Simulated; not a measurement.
BaS: stiffness from a series of strains

```yaml
crystal:
  lattice:
    - [0.00000, 3.19375, 3.19375]
    - [3.19375, 0.00000, 3.19375]
    - [3.19375, 3.19375, 0.00000]
  atoms:
    - { symbol: Ba, position: [0.00000, 0.00000, 0.00000] }
    - { symbol: S, position: [0.50000, 0.50000, 0.50000] }
```

Atoms are numbered in the order listed.

The cell is COD entry 9008600, as deposited and not checked against the literature; nothing was relaxed.

No spin–orbit coupling, which matters for the heavy atoms here.

Method: DFT, LDA, all-electron LAPW, scalar-relativistic.

Numerical set-up: a Γ-centred 7×7×7 k mesh, Fermi–Dirac smearing of 0.01 eV, basis error target 0.25 meV/atom, no spin polarisation.

The strain is applied along the Cartesian axes of the cell as listed (γ is the engineering shear, twice εxy = εyz = εzx). Fractional coordinates are held (clamped ions).

σ is the change of stress from the unstrained cell, whose pressure is -2.47 GPa (positive in compression); in σ tension is positive, so slopes are stress–strain coefficients at that pressure.

Only quantities that a quadratic follows smoothly over the whole series are listed; rougher ones are left out.

```
      γ  σxy (GPa)
-0.0200      -0.37
 0.0000       0.00
 0.0100       0.20
 0.0200       0.41
```

Task: Fit the series and read off the stiffness at zero strain.

Result: Least-squares fits y = p0 + p1 x + p2 x² to the rows give σxy (GPa): p1 = 19.5, p2 = 50. So C44 (clamped ions) = 19 GPa.

Task: One run, at γ = -0.0100, is withheld. Predict its row.

Result: The fits give -0.19; the run gave -0.19.

Timing: 5 timed runs behind this (inputs of 2 atoms) needed 5.2 to 7 s of wall time each (median 6.5 s), on one thread of AMD EPYC 9R45 (Zen 5) or Intel Xeon 6975P-C (Granite Rapids). Launch command: `dft run input.yaml --threads 1 --pin off --max-ram 3072MiB --backend cpu --events-out ev --progress --plain --runs-dir out`. The hosts were shared, so the times are rough. The program was a development build.
